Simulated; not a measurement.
Input and command of a calculation (plane waves; scalar-relativistic PAW potentials unless the input names others):

```yaml
crystal:
  lattice:
    - [0.0, 3.9607546417, 3.9607546417]
    - [3.9607546417, 0.0, 3.9607546417]
    - [3.9607546417, 3.9607546417, 0.0]
  atoms:
    - { symbol: Co, position: [0.25, 0.25, 0.25], spin: 2.54 }
    - { symbol: Co, position: [0.0, 0.0, 0.0], spin: 2.54 }
    - { symbol: Ni, position: [0.625, 0.125, 0.625], spin: -0.94 }
    - { symbol: Ni, position: [0.625, 0.625, 0.125], spin: -0.94 }
    - { symbol: Ni, position: [0.125, 0.625, 0.625], spin: -0.94 }
    - { symbol: Ni, position: [0.625, 0.625, 0.625], spin: -0.94 }
    - { symbol: O, position: [0.8516601529, 0.382779949, 0.382779949] }
    - { symbol: O, position: [0.382779949, 0.382779949, 0.382779949] }
    - { symbol: O, position: [0.867220051, 0.3983398471, 0.867220051] }
    - { symbol: O, position: [0.867220051, 0.867220051, 0.3983398471] }
    - { symbol: O, position: [0.382779949, 0.382779949, 0.8516601529] }
    - { symbol: O, position: [0.382779949, 0.8516601529, 0.382779949] }
    - { symbol: O, position: [0.3983398471, 0.867220051, 0.867220051] }
    - { symbol: O, position: [0.867220051, 0.867220051, 0.867220051] }
basis:
  ecutwfc: 420
  ecutrho_ratio: 1
kpoints:
  mp_grid: { grid: [8, 8, 8] }
hamiltonian:
  xc: pbe
scf:
  occupations: { method: gaussian, width: 0.1 }
  max_iter: 60
output:
  forces: true
  eigenvalues: true
  stress: true
magnetization:
  spin_polarized: true
relax:
  adjacent_minimum: "off"
  f_tol: 0.01
  max_steps: 30
```

```bash
dft run input.yaml --threads 4 --pin off --max-ram 9216MiB --backend cpu --events-out ev --progress --plain --runs-dir out
```

Abridged log:
```
Warning: output.stress: scf.convergence.dr2_threshold = 1e-7 eV (the SCF's general default) is looser than the 1.4e-9 eV advised for a printed stress (1e-10 eV for each atom of the cell: 14). ...
Basis set: ecut = 420 eV, 2421 PW (Γ), exchange–correlation on 60×60×60 points (8 copies of the dense FFT grid, shifted against one another)
Bands: 98, of which v1, the nominal top of the filled ones, is band 77 counted from 1 (76 counted from 0)
Symmetry: 48 space group operations
k-points: 29 of 512
SCF iter   1: F=—  HF=-38143.608178 eV  |F-HF|=—  |Δ(HF+E_count)|=         —  Δρ=9.81e-2 (↑9.81e-2 ↓7.93e-2) dr2=2.60e1  dr2_m=6.01e-1  M=2.000 μB ∫|m|=10.392 μB  β_m=0.30  ethr=3.10e-3  ⟨swp⟩=5.7  Hψ=18948  notcnv=0  defer=24
Mixer restart at iter 1: flushing history
spin=Collinear: Kerker preconditioning applied to the charge; magnetization (m = ρ↑ − ρ↓) channel mixes plain (no charge-response kernel on spin).
SCF iter   2: F=—  HF=-38147.991185 eV  |F-HF|=—  |Δ(HF+E_count)|=    4.38e0  Δρ=4.71e-2 (↑4.71e-2 ↓3.17e-2) dr2=5.24e0  dr2_m=3.45e-1  M=2.000 μB ∫|m|=10.649 μB  β_m=0.39  ethr=3.10e-3  ⟨swp⟩=3.0  Hψ=11690  notcnv=0  defer=691
SCF iter   3: F=—  HF=-38150.635993 eV  |F-HF|=—  |Δ(HF+E_count)|=    2.64e0  Δρ=2.49e-2 (↑2.49e-2 ↓2.22e-2) dr2=2.58e0  dr2_m=7.15e-2  M=2.000 μB ∫|m|=10.657 μB  β_m=0.51  ethr=3.10e-3  ⟨swp⟩=2.0  Hψ=7140  notcnv=0  defer=690
SCF iter   4: F=—  HF=-38151.426933 eV  |F-HF|=—  |Δ(HF+E_count)|=   7.91e-1  Δρ=1.09e-2 (↑7.99e-3 ↓1.09e-2) dr2=4.11e-1  dr2_m=1.13e-2  M=2.000 μB ∫|m|=10.554 μB  β_m=0.54  ethr=1.67e-3  ⟨swp⟩=2.0  Hψ=7476  notcnv=0  defer=690
SCF iter   5: F=—  HF=-38151.359825 eV  |F-HF|=—  |Δ(HF+E_count)|=   6.71e-2  Δρ=7.89e-3 (↑7.89e-3 ↓5.67e-3) dr2=1.81e-1  dr2_m=4.90e-3  M=2.000 μB ∫|m|=10.581 μB  β_m=0.73  ethr=2.67e-4  ⟨swp⟩=2.1  Hψ=8367  notcnv=0  defer=688
SCF iter   6: F=—  HF=-38151.396619 eV  |F-HF|=—  |Δ(HF+E_count)|=         —  Δρ=6.07e-3 (↑3.34e-3 ↓6.07e-3) dr2=5.31e-2  dr2_m=7.39e-3  M=2.000 μB ∫|m|=10.420 μB  β_m=0.73  ethr=1.17e-4  ⟨swp⟩=2.2  Hψ=8685  notcnv=0  defer=688
Mixer restart at iter 6: flushing history
SCF iter   7: F=—  HF=-38151.408579 eV  |F-HF|=—  |Δ(HF+E_count)|=   1.20e-2  Δρ=4.23e-3 (↑4.23e-3 ↓4.23e-3) dr2=6.13e-2  dr2_m=1.43e-4  M=2.000 μB ∫|m|=10.449 μB  β_m=0.59  ethr=3.45e-5  ⟨swp⟩=2.0  Hψ=10687  notcnv=0  defer=688
SCF iter   8: F=—  HF=-38151.393895 eV  |F-HF|=—  |Δ(HF+E_count)|=   1.47e-2  Δρ=1.75e-3 (↑9.34e-4 ↓1.75e-3) dr2=6.58e-3  dr2_m=7.86e-4  M=2.000 μB ∫|m|=10.415 μB  β_m=0.73  ethr=3.45e-5  ⟨swp⟩=2.1  Hψ=8836  notcnv=0  defer=687
   ...
SCF iter   4: F=—  HF=-38151.403763 eV  |F-HF|=—  |Δ(HF+E_count)|=   5.74e-5  Δρ=1.27e-4 (↑1.27e-4 ↓4.95e-5) dr2=2.39e-5  dr2_m=3.16e-6  M=2.000 μB ∫|m|=10.445 μB  β_m=0.45  ethr=6.05e-8  ⟨swp⟩=2.0  Hψ=9938  notcnv=0  defer=90
SCF iter   5: F=—  HF=-38151.403770 eV  |F-HF|=—  |Δ(HF+E_count)|=   7.36e-6  Δρ=4.52e-5 (↑4.52e-5 ↓4.47e-5) dr2=5.43e-6  dr2_m=1.11e-6  M=2.000 μB ∫|m|=10.445 μB  β_m=0.72  ethr=1.55e-8  ⟨swp⟩=2.3  Hψ=8142  notcnv=0  defer=90
SCF iter   6: F=—  HF=-38151.403786 eV  |F-HF|=—  |Δ(HF+E_count)|=   1.60e-5  Δρ=3.37e-5 (↑3.37e-5 ↓3.11e-5) dr2=6.25e-7  dr2_m=1.07e-6  M=2.000 μB ∫|m|=10.444 μB  β_m=0.69  ethr=3.53e-9  ⟨swp⟩=2.0  Hψ=9946  notcnv=0  defer=85
SCF iter   7: F=—  HF=-38151.403786 eV  |F-HF|=—  |Δ(HF+E_count)|=   2.29e-7  Δρ=2.22e-5 (↑6.00e-6 ↓2.22e-5) dr2=3.31e-7  dr2_m=2.12e-7  M=2.000 μB ∫|m|=10.444 μB  β_m=0.84  ethr=4.06e-10  ⟨swp⟩=2.0  Hψ=9929  notcnv=0  defer=85
SCF iter   8: F=—  HF=-38151.403787 eV  |F-HF|=—  |Δ(HF+E_count)|=   9.00e-7  Δρ=1.38e-5 (↑4.26e-6 ↓1.38e-5) dr2=3.02e-7  dr2_m=7.83e-8  M=2.000 μB ∫|m|=10.443 μB  β_m=0.79  ethr=2.15e-10  ⟨swp⟩=2.0  Hψ=9936  notcnv=0  defer=84
SCF iter   9: F=—  HF=-38151.403787 eV  |F-HF|=—  |Δ(HF+E_count)|=   3.59e-7  Δρ=4.74e-6 (↑2.26e-6 ↓4.74e-6) dr2=3.54e-8  dr2_m=5.03e-9  M=2.000 μB ∫|m|=10.443 μB  β_m=0.71  ethr=1.96e-10  ⟨swp⟩=2.0  Hψ=8324  notcnv=0  defer=84
SCF iter  10: F=—  HF=-38151.403787 eV  |F-HF|=—  |Δ(HF+E_count)|=   2.46e-8  Δρ=2.05e-6 (↑6.89e-7 ↓2.05e-6) dr2=4.53e-9  dr2_m=1.39e-9  M=2.000 μB ∫|m|=10.443 μB  β_m=0.79  ethr=2.30e-11  ⟨swp⟩=2.0  Hψ=9926  notcnv=0  defer=84
SCF iter  11: F=-38151.403787 eV  HF=-38151.403787 eV  |F-HF|=3.66e-8  |Δ(HF+E_count)|=   7.10e-9  Δρ=4.66e-6 (↑1.28e-6 ↓4.66e-6) dr2=3.99e-8  dr2_m=3.93e-9  M=2.000 μB ∫|m|=10.443 μB  ethr=2.94e-12  ⟨swp⟩=5.9  Hψ=20431  notcnv=0
SCF 3 converged in 11 iterations: F = -38151.403787 eV  dr2 = 3.99e-8
relax step   3: F+E_penalty+E_count = -38151.40378746 eV  Δ(F+E_penalty+E_count) = -4.725e-4 eV  max|allowed force component| = 9.708e-5 eV/Å  Δτ_max = 0.0021 Å  (11 SCF iters, accepted)
SCF converged after 11 iterations
Magnetization: 2.0000 μB (78.0000 up, 76.0000 down)
Absolute magnetization: 10.4437 μB (∫|ρ↑−ρ↓|, with the PAW one-centre terms)
Spin contamination: 2.9771 ħ² per cell (⟨S²⟩ above its minimum at these occupations)
Per-site moments (μB) at R_I (Å): [(2.07824783, 0.75016288), (2.07824783, 0.75016288), (-0.74455256, 0.79301855), (-0.74455256, 0.79301855), (-0.74455256, 0.79301855), (-0.74455256, 0.79301855), (0.03455165, 0.75016288), (0.03455165, 0.75016288), (0.03455165, 0.75016288), (0.03455165, 0.75016288), (0.03455165, 0.75016288), (0.03455165, 0.75016288), (0.03455165, 0.75016288), (0.03455165, 0.75016288)]
Free energy (F): -38151.403787 eV
Harris-Foulkes:  -38151.403787 eV  (|F-HF|=3.66e-8)
Internal energy: -38151.382640 eV  (E = F + TS)
E sigma→0 (E₀):  -38151.393214 eV
Entropy (-TS):   -0.021147 eV (-1.511 meV/atom)
Fermi energy:    13.657995 eV
--- Forces (eV/Å), atoms counted from 1 ---
  atom   1  Co     0.00000000     0.00000000     0.00000000
  atom   2  Co     0.00000000     0.00000000     0.00000000
  atom   3  Ni     0.00000000     0.00000000     0.00000000
  atom   4  Ni     0.00000000     0.00000000     0.00000000
  atom   5  Ni     0.00000000     0.00000000     0.00000000
  atom   6  Ni     0.00000000     0.00000000     0.00000000
  atom   7  O     -0.00009708     0.00009708     0.00009708
  atom   8  O     -0.00009708    -0.00009708    -0.00009708
  atom   9  O     -0.00009708     0.00009708    -0.00009708
  atom  10  O     -0.00009708    -0.00009708     0.00009708
  atom  11  O      0.00009708     0.00009708    -0.00009708
  atom  12  O      0.00009708    -0.00009708     0.00009708
  atom  13  O      0.00009708    -0.00009708    -0.00009708
  atom  14  O      0.00009708     0.00009708     0.00009708
--- Stress (GPa, compression-positive) ---
       52.895308       0.000000       0.000000
        0.000000      52.895308       0.000000
        0.000000       0.000000      52.895308
  P = ⅓ Tr σ = 52.8953 GPa (528.953 kbar)
--- Relaxed structure (3 steps of the walk, 3 accepted, 0 SCFs on fresh bases) ---
  F+E_penalty+E_count = -38151.40378746 eV   max|allowed force component| = 9.708e-5 eV/Å
  atoms:
    - { symbol: Co, position: [0.25, 0.25, 0.25] }
    - { symbol: Co, position: [0.0, 0.0, 0.0] }
    - { symbol: Ni, position: [0.625, 0.125, 0.625] }
    - { symbol: Ni, position: [0.625, 0.625, 0.125] }
    - { symbol: Ni, position: [0.125, 0.625, 0.625] }
    - { symbol: Ni, position: [0.625, 0.625, 0.625] }
    - { symbol: O, position: [0.85236526, 0.38254491, 0.38254491] }
    - { symbol: O, position: [0.38254491, 0.38254491, 0.38254491] }
    - { symbol: O, position: [0.86745508, 0.39763473, 0.86745508] }
    - { symbol: O, position: [0.86745508, 0.86745508, 0.39763473] }
    - { symbol: O, position: [0.38254491, 0.38254491, 0.85236526] }
    - { symbol: O, position: [0.38254491, 0.85236526, 0.38254491] }
    - { symbol: O, position: [0.39763473, 0.86745508, 0.86745508] }
    - { symbol: O, position: [0.86745508, 0.86745508, 0.86745508] }
```

**Question.** What should be changed?

**Answer.** The fault is a density cutoff too low for products of the waves, which reach up to 4 times the waves' cutoff (basis.ecutrho_ratio: not typed → 1, the first being the value of the sound run). Setting it back cures it. The log, from which this was withheld above, says: «Warning: basis.ecutrho_ratio = 1 (ecutrho = 420 eV) is below the records' recommended 1680 eV» «settings of this run that can trade accuracy for cost: basis.ecutrho_ratio < 4. Do not mix this run's numbers with those of runs without the same settings; the input reference describes each key» The run converged all the same, with an energy at zero smearing 632 meV/atom below the reference's, pressure 52.90 GPa, largest force 0.000 eV/Å, no gap on the mesh, so convergence alone doesn't show that an input is right. A reference run from the same start on usual settings converged, and the end of its own relaxation has pressure 22.47 GPa, largest force 0.000 eV/Å, no gap on the mesh (its cell was held, or driven to that pressure on purpose).

Time: 110 s on 4 threads of Arm Neoverse V1 (shared host), peak memory 1.1 GiB.